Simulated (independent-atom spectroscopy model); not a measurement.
**Simulated characterisation of TaSe₃**

Density 7.621 g/cm³ (from a DFT-relaxed cell); formula mass 418 g/mol; mass fractions Ta 43.3 %, Se 56.7 %.

**Electron mean free paths.** Calculated: TPP-2M for λ, Dirac partial waves of free atoms for elastic scattering, and the effective attenuation length L = λ(1 − 0.738 ω), ω being the single-scattering albedo. The TPP-2M gap parameter is set to 0, which shortens the paths if the solid is an insulator. Both formulas are extrapolated above 2 keV.

TPP-2M valence count per formula unit: 23; free-electron plasmon energy 18.7 eV.

```
energy (eV)  inelastic λ (nm)  elastic (nm)  transport (nm)  albedo  attenuation length (nm)
        100             0.508         0.334            1.42   0.263                    0.409
        300             0.847         0.568            1.88   0.311                    0.653
       1000              1.95          1.06            5.00   0.281                     1.55
       1600              2.80          1.36            8.63   0.245                     2.29
       3000              4.61          1.94            19.4   0.192                     3.96
       3360              5.06          2.08            22.8   0.181                     4.38
       5000              7.00          2.63            39.8   0.150                     6.23
      10000              12.5          4.08             111   0.101                     11.6
```

**Photoelectron survey.** Peak areas are calculated for a homogeneous solid (computed cross sections, dipole angular factors, TPP-2M paths, tabulated binding energies of the elements, no chemical shifts). The TPP-2M gap parameter is set to 0, which shortens the paths if the solid is an insulator. Listed are full shells bound by more than 14 eV, with kinetic energy above 150 eV and area above 1 % of the strongest (a doublet is listed only if both partners pass the cuts on binding and kinetic energy, and then whole if its stronger partner passes 1 %); Auger lines and the 2s levels of N, O and F are left out, and shallow levels are bands in real solids.

Conditions: photon energy 1486.7 eV, 54.7° between source and analyser.

```
binding energy (eV)  assignment  relative intensity
               21.6    Ta 4f7/2                57.2
               23.5    Ta 4f5/2                45.1
               32.7    Ta 5p3/2                 9.0
               42.2    Ta 5p1/2                 4.1
               54.6    Se 3d5/2                47.8
               55.5    Se 3d3/2                32.8
               69.7       Ta 5s                 4.2
              160.7    Se 3p3/2               100.0
              166.5    Se 3p1/2                51.7
              226.4    Ta 4d5/2                99.1
              229.6       Se 3s                46.2
              237.9    Ta 4d3/2                68.1
              400.9    Ta 4p3/2                48.6
              463.4    Ta 4p1/2                19.2
              563.4       Ta 4s                15.4
```

**Core-loss edges.** Calculated core-loss signals from Born partial cross sections, each subshell integrated from its own tabulated edge; fine structure, white lines and giant resonances are missing. Listed are K, p, d and f edges from 35 to 3200 eV; where a pair is split by more than 0.35 of the window only the lower edge is given, and overlap of windows is ignored.

Conditions: 100 keV beam, collection semi-angle 10 mrad, window 50 eV.

```tsv
edge (eV)	assignment	relative intensity	cross section (b)
55	Se M4,5	100.0	81800
161	Se M2,3	6.4	5230
226	Ta N4,5	1.2	2880
401	Ta N3	0.27	663
1434	Se L3	0.12	95.7
1735	Ta M5	0.024	59.4
```

**X-ray optical constants.** Computed refractive index n = 1 − δ + iβ (Henke tables, independent atoms, no near-edge structure). The attenuation length counts photoabsorption alone, and no critical angle is given where β exceeds 0.3 δ.

```
hν (eV)          δ          β  attenuation length (μm)  critical angle (°)
  91.84  1.392e-02  2.104e-02                   0.0511                   –
    277  7.087e-03  6.951e-03                   0.0512                   –
    341  5.666e-03  4.281e-03                   0.0676                   –
 1253.6  5.385e-04  1.084e-04                    0.726                1.88
 2293.2  2.200e-04  8.877e-05                    0.485                   –
   3270  1.198e-04  2.696e-05                     1.12               0.887
   4790  5.658e-05  6.915e-06                     2.98               0.609
   4870  5.472e-05  6.514e-06                     3.11               0.599
 5414.7  4.415e-05  4.444e-06                     4.10               0.538
 8047.8  1.954e-05  1.055e-06                     11.6               0.358
```

The total electron density is 1.92 per Å³.
